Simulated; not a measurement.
MgBr2:

```
Br Mg
1.0
     3.81000    0.00000    0.00000
    -1.90500    3.29956    0.00000
     0.00000    0.00000    6.26000
Br Mg
2 1
Direct
  0.66667 0.33333 0.75000
  0.33333 0.66667 0.25000
  0.00000 0.00000 0.00000
```

Base run:

```yaml
Program: an electronic-structure code
Functional: PBEsol
Potentials_or_basis: built-in PAW
Cutoff: 420 eV
Density_cutoff: 1680 eV
k_mesh: 8 × 8 × 5
Occupations: fermi-dirac, width 0.05 eV
Spin: no spin polarisation
```

Its results: band gap on the k mesh 4.12 eV, direct; pressure -0.9 GPa; largest force 0.400 eV/Å.

Q: The run is repeated on the same cell with these changes: functional from PBEsol to LDA. What comes out?

A: Band gap on the k mesh 3.93 eV, direct; pressure -2.6 GPa; largest force 0.493 eV/Å.

LDA binds more tightly than PBEsol, so the same cell stands under less pressure.

Caveats: the cell's inner coordinates are idealised or old, which leaves forces on the atoms; the PAW data sets come from PBE, with cores solved anew for the run's functional, which leaves a small shift of forces and pressure; this functional lacks dispersion, which binds the layers, so the pressure and a relaxed spacing across them are unreliable (some runs).

Not every run made on this cell is shown here.

Wall-clock times with 3 atoms in the input: LDA band structure, 6.7 s; PBEsol band structure, 11 s. They ran on one thread of Intel Xeon at 2.3 GHz. Launch command: `dft run input.yaml --threads 1 --pin off --max-ram 3584MiB --backend cpu --events-out ev --progress --plain --runs-dir out`. This isn't a like-for-like benchmark. The hosts were shared, so the times are rough. The program was a development build.
